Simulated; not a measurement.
## BeS: the effect of functional

The system is BeS.

```
CELL_PARAMETERS angstrom
0.00000 2.39223 2.39223
2.39223 0.00000 2.39223
2.39223 2.39223 0.00000
ATOMIC_POSITIONS crystal
S 0.75000 0.75000 0.75000
Be 0.00000 0.00000 0.00000
```

The cell isn't the ideal one: volume scaled by 0.96.

Alike in all runs:

```yaml
Program: an electronic-structure code
Task: single point
Potentials_or_basis: all-electron LAPW, scalar-relativistic
Basis_error_allowed: 0.001 eV/atom
k_mesh: 9 × 9 × 9
Occupations: fermi-dirac, width 0.05 eV
Spin: no spin polarisation
```

| functional | cutoff | gap on the mesh (eV) | pressure (GPa) |
| --- | --- | --- | --- |
| LDA | 233 eV (chosen from the basis error) | 2.91 | 0.7 |
| PBEsol | 232 eV (chosen from the basis error) | ? | ? |
| r2SCAN | 232 eV (chosen from the basis error) | 3.57 | 5.7 |

Q: What does the run with functional PBEsol give?

A: gap on the mesh 2.93 eV; pressure 3.4 GPa.

Caveats: an odd mesh through Γ misses points on the zone boundary, where band edges often lie.

Wall time of the runs with 2 atoms in the input: PBEsol single point, 10 s; LDA single point, 12 s; r2SCAN single point, 14 s. They ran on one thread of Intel Xeon at 2.5 GHz (Skylake/Cascade Lake). This isn't a like-for-like benchmark. The hosts were shared, so the times are rough. The program was a development build.
